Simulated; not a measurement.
Runs of the program on CrSBr. It takes space group Pmmn (No. 59, orthorhombic). The conventional cell has a = 3.540 Å, b = 4.755 Å, c = 8.394 Å, α = 90.00°, β = 90.00°, γ = 90.00°. Around Br (site symmetry mm2) lie 2 Cr at 2.51 Å. Cr (site symmetry mm2) has 4 S at 2.39 to 2.42 Å and 2 Br at 2.51 Å as nearest neighbours. S (site symmetry mm2) is surrounded by 4 Cr at 2.39 to 2.42 Å. The cell is a database's computed one.

```csv
spin,fixed moment (μB),k mesh,pressure (GPa),moment (μB),largest force (eV/Å)
"collinear, ferromagnetic start",12.0,6 × 5 × 3,(b),12.00,1.64
"collinear, ferromagnetic start",9.0,6 × 5 × 3,(a),9.00,0.89
"non-collinear, random start",-,6 × 4 × 3,0.2,6.00,0.14
"collinear, ferromagnetic start",6.0,6 × 5 × 3,0.2,6.00,0.14
"collinear, ferromagnetic start",1.5,6 × 5 × 3,-1.9,1.50,0.34
```

Alike in all rows: task single point; level PBE; potentials or basis built-in PAW; cell as given; cutoff (eV) 420; smearing fermi-dirac 0.05 eV.

Estimate the missing entries.

(a) 6.1; (b) 13.4.

Caveats: the total moment is fixed, so each spin has its own Fermi level (some runs); the thresholds are loose for stress (some runs); forces of over 1 eV/Å show positions far from the minimum, so gaps and moduli don't describe the material at rest (some runs); the starting moments weren't kept (some runs).

Run times: 5 timed runs behind this (PBE single point; inputs of 6 atoms) took 14 s to 2.3 min of wall time each (median 15 s), on 2 threads of Arm Neoverse V1. Launch command: `dft run input.yaml --threads 2 --pin off --max-ram 5632MiB --backend cpu --events-out ev --progress --plain --runs-dir out`. The hosts were shared with other jobs. The program was a development build.
